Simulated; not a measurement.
ZrSe2:

```
CELL_PARAMETERS angstrom
3.79800 0.00000 0.00000
-1.89900 3.28916 0.00000
0.00000 0.00000 6.19200
ATOMIC_POSITIONS crystal
Zr 0.00000 0.00000 0.00000
Se 0.66667 0.33333 0.75000
Se 0.33333 0.66667 0.25000
```

```yaml
Program: an electronic-structure code
Task: relaxation of cell and atoms
Functional: BLYP
Potentials_or_basis: built-in PAW
Cutoff: "420 eV (not typed: the program's choice for these potentials)"
k_mesh: 8 × 8 × 5
Occupations: fermi-dirac, width 0.05 eV
Spin: no spin polarisation
```

At the start: volume 25.78 Å³/atom.

Problem. How do energy, volume and symmetry change on relaxing?

Solution. It ends after 21 steps and the volume is 41.21 Å³/atom (+59.8 %); space group P-3m1 (No. 164, to 0.05 Å).

Step by step:
```csv
step,energy change (eV),largest force (eV/Å),volume (Å³)
1,0.0000,0.4607,77.35
2,-0.0551,0.6708,88.52
3,-0.1147,0.2789,91.19
4,-0.1447,0.0414,89.51
5,-0.1506,0.0091,90.80
6,-0.1567,0.0124,94.37
7,-0.1571,0.0029,95.85
8,-0.1650,0.0024,95.85
9,-0.1688,0.0028,98.54
10,-0.1727,0.0391,102.48
11,-0.1745,0.0101,104.56
12,-0.1755,0.0827,108.71
13,-0.1763,0.0116,109.77
14,-0.1763,0.0003,110.22
15,-0.1799,0.0004,110.22
16,-0.1812,0.0473,113.87
17,-0.1824,0.0393,117.97
18,-0.1830,0.0112,121.97
19,-0.1829,0.0101,123.81
20,-0.1829,0.0000,123.63
21,-0.1850,0.0001,123.63
```

Final structure:
```
Zr Se
1.0
     3.89507    0.00000    0.00000
    -1.94754    3.37323    0.00000
     0.00000    0.00000    9.40953
Zr Se
1 2
Direct
  0.00000 0.00000 0.00000
  0.66667 0.33333 0.83345
  0.33333 0.66667 0.16655
```

Caveat: the volume moved by over 15 %; the plane-wave basis is chosen anew once the cell has moved, so the energies of steps on either side of that aren't comparable; this functional lacks dispersion, which binds the layers, so the pressure and a relaxed spacing across them are unreliable, and here the layers came unbound; the volume moved by +60 % from the deposited cell, more than functionals usually miss; the PAW data sets come from PBE, with cores solved anew for the run's functional, which leaves a small shift of forces and pressure.

Timing: the BLYP cell relaxation behind this (3 atoms in its input) needed 4.4 min (wall time) on 2 threads of Intel Xeon at 2.5 GHz (Skylake/Cascade Lake), with a peak memory of 0.5 GiB. Command: `dft run input.yaml --threads 2 --pin off --max-ram 5632MiB --backend cpu --events-out ev --progress --plain --runs-dir out`. The host was shared, so the time is rough. The program was a development build.
